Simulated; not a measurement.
## TlBr under strains and displacements

Computed with DFT PBEsol, scalar-relativistic, plane waves, PAW.

Settings: cutoff 420 eV, Γ-centred mesh 8×8×8 on the computed 2-atom cell, Gaussian smearing of 0.02 eV; no spin polarisation.

Reference cell:

```yaml
crystal:
  lattice:
    - [0.00000, 3.34204, 3.34204]
    - [3.34204, 0.00000, 3.34204]
    - [3.34204, 3.34204, 0.00000]
  atoms:
    - { symbol: Tl, position: [0.00000, 0.00000, 0.00000] }
    - { symbol: Br, position: [0.50000, 0.50000, 0.50000] }
```

Each variant moves atoms of this cell by the vectors given, if any (Å), and then applies a symmetric strain (tensor components, Cartesian axes). The reference cell isn't relaxed at this level. Energies are per atom at zero smearing, counted from the lowest variant. Pressure is positive in compression.

1. strain (xx yy zz yz xz xy, %) -1.92 -1.92 -1.92 0.00 0.00 0.00
2. no strain; moves: Tl1 (0.045, 0.000, 0.000)
3. strain (xx yy zz yz xz xy, %) 2.86 2.86 2.86 0.00 0.00 0.00
4. strain (xx yy zz yz xz xy, %) -1.23 -1.23 -1.23 0.00 0.00 0.00
5. strain (xx yy zz yz xz xy, %) -0.37 -5.03 -4.72 0.48 1.41 -0.81; moves: Tl1 (-0.025, 0.000, -0.017); Br2 (0.025, 0.000, 0.017)

| result | ΔE (meV/atom) | P (GPa) | largest force (eV/Å) | gap on mesh (eV) |
| --- | --- | --- | --- | --- |
| A | 39.8 | -2.06 | 0.00 | 2.32 |
| B | 14.0 | 1.29 | 0.05 | 1.52 |
| C | 0.0 | 0.04 | 0.00 | 1.83 |
| D | 7.1 | -1.02 | 0.02 | 2.05 |
| E | 0.8 | -0.38 | 0.00 | 1.91 |

Which variant gave which result?

A is 3, B is 5, C is 1, D is 2, E is 4. The pressure falls as the cell grows: from the smallest volume to the largest the variants are 5, 1, 4, 2, 3.

Spin-orbit coupling is left out, which matters for the bands of heavy elements.

This rock-salt form isn't the usual stable structure of the compound.

Time and hardware: 5 timed runs behind this (PBEsol single point; inputs of 2 atoms) took 3.5 to 35 s of wall time each (median 4.3 s), on one thread (processor not recorded). Launch command: `dft run input.yaml --threads 1 --pin off --max-ram 1331MiB --backend cpu --events-out ev --progress --plain --runs-dir out`. The program was a development build.
